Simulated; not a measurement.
# HfOs under strains and displacements

All numbers below come from DFT PBEsol, scalar-relativistic, plane waves, PAW.

Cutoff 420 eV; k points 14×14×14 on the computed 2-atom cell (Γ-centred); Gaussian smearing, width 0.10 eV; no spin polarisation.

Reference cell:

```yaml
crystal:
  lattice:
    - [3.23900, 0.00000, 0.00000]
    - [0.00000, 3.23900, 0.00000]
    - [0.00000, 0.00000, 3.23900]
  atoms:
    - { symbol: Hf, position: [0.00000, 0.00000, 0.00000] }
    - { symbol: Os, position: [0.50000, 0.50000, 0.50000] }
```

Each variant moves atoms of this cell by the vectors given, if any (Å), and then applies a symmetric strain (tensor components, Cartesian axes). The reference cell isn't relaxed at this level. Energies are per atom at zero smearing, counted from the lowest variant. Pressure is positive in compression.

1. strain (xx yy zz yz xz xy, %) -1.33 -1.33 -1.33 0.00 0.00 0.00
2. strain (xx yy zz yz xz xy, %) -0.79 -0.79 -0.79 0.00 0.00 0.00
3. strain (xx yy zz yz xz xy, %) 4.00 4.00 4.00 0.00 0.00 0.00

```csv
result,ΔE (meV/atom),P (GPa)
A,7.7,6.72
B,196.0,-23.91
C,0.0,2.46
```

(1) Which variant gave which result?

Spin–orbit coupling is left out, which can shift energies with elements as heavy as these.

## Answers

(1) A is 1, B is 3, C is 2. The pressure falls as the cell grows: from the smallest volume to the largest the variants are 1, 2, 3.

Timing: 3 timed runs behind this (PBEsol single point; inputs of 2 atoms) took 13 to 17 s of wall time each, on one thread (processor not recorded). Launch command: `dft run input.yaml --threads 1 --pin off --max-ram 1331MiB --backend cpu --events-out ev --progress --plain --runs-dir out`. The program was a development build.
